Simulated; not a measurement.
Runs of the program on NiPt. The structure is tetragonal, space group P4/mmm (No. 123). The conventional cell has a = 2.710 Å, b = 2.710 Å, c = 3.578 Å, α = 90.00°, β = 90.00°, γ = 90.00°. Pt (site symmetry 4/mmm) has 8 Ni at 2.62 Å and 4 Pt at 2.71 Å as nearest neighbours. Ni (site symmetry 4/mmm) is surrounded by 8 Pt at 2.62 Å and 4 Ni at 2.71 Å. The cell comes from a database or a generator and needn't be the stable form of this composition.

```tsv
task	potentials or basis	spin	cell	cutoff (eV)	pressure (GPa)	moment (μB)	relaxed volume (Å³/atom)
band structure	all-electron LAPW, relativistic spinors	non-collinear, ferromagnetic start, SOC	as given	291	-6.1	(a)	-
relaxation of cell and atoms	all-electron LAPW, relativistic spinors	non-collinear, ferromagnetic start, SOC	relaxed	-	0.0	0.83	12.81
band structure	all-electron LAPW, scalar-relativistic	collinear, ferromagnetic start	as given	291	-5.6	(c)	-
relaxation of cell and atoms	all-electron LAPW, scalar-relativistic	collinear, ferromagnetic start	relaxed	-	0.0	0.97	(b)
```

Alike in all rows: level PBEsol; k mesh 7 × 7 × 6; smearing fermi-dirac 0.05 eV; basis error allowed 0.001 eV/atom.

**Question.** Fill in the values left out.

**Answer.** (a) 0.88; (b) 12.84; (c) 1.05.

Caveats: the k mesh is thin for a metal, which can move the energy by tens of meV per atom; the magnetic state may not be the lowest (some runs).

Wall time of the runs with 2 atoms in the input: PBEsol band structure, 35 s; PBEsol cell relaxation, 1.7 min; PBEsol band structure with spin-orbit coupling, 6 min; PBEsol cell relaxation with spin-orbit coupling, 17 min. They ran on 2 threads of Arm Neoverse V1. This isn't a like-for-like benchmark. The hosts were shared, so the times are rough. The program was a development build.
